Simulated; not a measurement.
Ge:

```xyz
2
Lattice="0.0000 2.8289 2.8289 2.8289 0.0000 2.8289 2.8289 2.8289 0.0000" Properties=species:S:1:pos:R:3 pbc="T T T"
Ge    4.2434    4.2434    4.2434
Ge    2.8289    2.8289    2.8289
```

Base run:

```yaml
Program: an electronic-structure code
Functional: r2SCAN
Potentials_or_basis: all-electron LAPW, scalar-relativistic
Cutoff: 316 eV
Density_cutoff: 1265 eV
Basis_error_allowed: 0.001 eV/atom
k_mesh: 8 × 8 × 8
Occupations: fermi-dirac, width 0.05 eV
Spin: no spin polarisation
```

Its results: band gap on the k mesh 0.45 eV, direct; pressure 0.7 GPa.

Question: The run is repeated on the same cell with these changes: functional from r2SCAN to revPBE. What comes out?

Answer: Band gap on the k mesh 0.12 eV, direct; pressure 4.9 GPa.

r2SCAN gives the wider gap, since meta-GGAs in the generalised Kohn-Sham scheme recover part of the derivative discontinuity.

Not every run made on this cell is shown here.

Wall-clock times with 2 atoms in the input: r2SCAN band structure, 16 s on one thread of AMD EPYC 7R43 (Zen 3); revPBE band structure, 17 s on one thread of Arm Neoverse V1. This isn't a like-for-like benchmark. The hosts were shared, so the times are rough. The program was a development build.
